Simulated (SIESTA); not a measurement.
The system is CuO.

```
CELL_PARAMETERS angstrom
1.99097 -2.15355 0.00000
1.99097 2.15355 0.00000
0.00000 0.00000 5.15593
ATOMIC_POSITIONS crystal
Cu 0.50139 0.99208 0.99690
Cu 0.99817 0.48870 0.49358
O 0.49427 0.50718 0.25213
O 0.50850 0.50044 0.74135
```

The cell comes from a database or a generator and needn't be the stable form of this composition.

The cell isn't the ideal one: atoms moved at random, drawn with an rms of 0.05 Å.

Base run:

- Program: SIESTA 5.4.2
- Functional: PBE
- Potentials or basis: PseudoDojo 0.4 standard (PBE files)
- Basis: DZP (energy shift 0.003 Ry; two zetas on semicore shells)
- Grid cutoff: 800 Ry
- Energy shift: 0.003 Ry
- k mesh: 9 × 9 × 5
- Occupations: fermi-dirac, width 0.05 eV
- Spin: no spin polarisation

Its results: band gap on the k mesh none (metal or under the smearing width); pressure 3.1 GPa; largest force 0.676 eV/Å.

Question: The run is repeated on the same cell with these changes: functional from PBE to PBEsol; potentials or basis from PseudoDojo 0.4 standard (PBE files) to PseudoDojo 0.4 standard (PBEsol files). What comes out?

Answer: Band gap on the k mesh none (metal or under the smearing width); pressure -4.4 GPa; largest force 0.648 eV/Å.

Caveats: short orbitals over semicore shells can move pressures by several GPa; the basis of atomic orbitals isn't converged, which shifts pressures, moduli and gaps; the run has no spin polarisation; semilocal functionals often make such compounds metallic where correlation or magnetic order opens a gap, which also shifts bond lengths.

Wall-clock times with 4 atoms in the input: PBEsol single point, 51 s on one thread of Arm Neoverse V2; PBE single point, 61 s on one thread of Arm Neoverse V1. Launch command of the longer: `siesta < CuO.fdf > CuO.out 2>&1`. The times give a sense of scale, and aren't a controlled comparison. The hosts were shared with other jobs, which can slow a run.
